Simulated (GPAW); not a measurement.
Runs of GPAW 26.7.0 on HfS2. The structure is trigonal, space group P-3m1 (No. 164). The conventional cell has a = 3.640 Å, b = 3.640 Å, c = 6.056 Å, α = 90.00°, β = 90.00°, γ = 120.00°. Around Hf (site symmetry -3m) lie 6 S at 2.54 Å. Around S (site symmetry 3m) lie 3 Hf at 2.54 Å. The cell is a database's computed one.

| task | level | potentials or basis | spin | cell | optimizer | fmax | max steps | target pressure | band path | gap on the mesh (eV) | pressure (GPa) | largest force (eV/Å) |
| --- | --- | --- | --- | --- | --- | --- | --- | --- | --- | --- | --- | --- |
| relaxation of cell and atoms | RPBE | the program's PAW data sets (release 1.2.1) made for this functional, pw | off | relaxed to 20 GPa | BFGS | 0.02 eV/Å | 100 | 20 GPa | - | none | 20.0 | - |
| band structure | LDA | the program's PAW data sets (release 1.2.1) made for this functional, newer versions, pw | off | as given | - | - | - | - | GMKGALHA,LM,KH | 1.11 | -3.8 | (c) |
| relaxation of cell and atoms | BP86 | PAW data sets generated in the run's folder for this functional, pw | off | relaxed | BFGS | 0.01 eV/Å | 100 | - | - | (b) | 0.0 | - |
| band structure | M06-L | GPAW PAW data sets (gpaw-data 1.2.1), pw | SOC, no magnetisation | as given | - | - | - | - | GMKGALHA,LM,KH | 1.66 | 0.3 | (a) |

Alike in all rows: k mesh 6 × 6 × 3; cutoff (eV) 600; smearing fermi-dirac 0.05 eV.

Estimate the missing entries.

(a) 0.24; (b) 1.34; (c) 0.22.

Caveats: the real-space grid changes only in steps as the cell moves (some runs); spin-orbit coupling is left out, which moves the levels of the heavy elements (some runs); this functional lacks dispersion, which binds the layers, so the pressure and a relaxed spacing across them are unreliable (some runs); the mesh misses the band edges, which the band path finds closer together (some runs); an odd mesh through Γ misses points on the zone boundary, where band edges often lie (some runs); spin-orbit coupling was added after a scalar SCF, so levels and gaps hold it while energy, forces, pressure and moments don't (some runs).

A k mesh can miss the band edges, and rows without SOC leave out spin-orbit coupling on Hf.

A gap of «none» marks a metal or a gap under the smearing width.

Runs at the PBE level aren't shown here.

Wall time of the runs with 3 atoms in the input: LDA band structure, 94 s; RPBE cell relaxation, 2.3 min; M06-L band structure, 5.1 min; BP86 cell relaxation, 9.3 min. They ran on one thread of Arm Neoverse V2. The times give a sense of scale, and aren't a controlled comparison. The hosts were shared with other jobs.
